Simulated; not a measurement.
The system is CdTe.

```
CELL_PARAMETERS angstrom
0.00000 3.20500 3.20500
3.20500 0.00000 3.20500
3.20500 3.20500 0.00000
ATOMIC_POSITIONS crystal
Te 0.75000 0.75000 0.75000
Cd 0.00000 0.00000 0.00000
```

Base run:

```yaml
Program: an electronic-structure code
Functional: PBE
Potentials_or_basis: all-electron LAPW, scalar-relativistic
Cutoff: 260 eV (chosen from the basis error)
Basis_error_allowed: 0.001 eV/atom
k_mesh: 7 × 7 × 7
Occupations: gaussian, width 0.013 eV
Spin: no spin polarisation
```

Its results: band gap on the k mesh 0.87 eV, direct; pressure 4.3 GPa.

Task: The run is repeated on the same cell with these changes: functional from PBE to r2SCAN; occupations from gaussian, width 0.013 eV to fermi-dirac, width 0.05 eV. What comes out?

Result: Band gap on the k mesh 1.39 eV, direct; pressure 3.2 GPa.

Caveats: spin-orbit coupling is left out, which moves the levels of the heavy elements.

Wall times with 2 atoms in the input: PBE single point, 11 s; r2SCAN band structure, 21 s. They ran on one thread of Arm Neoverse V2. This isn't a like-for-like benchmark. The hosts were shared with other jobs. The program was a development build.
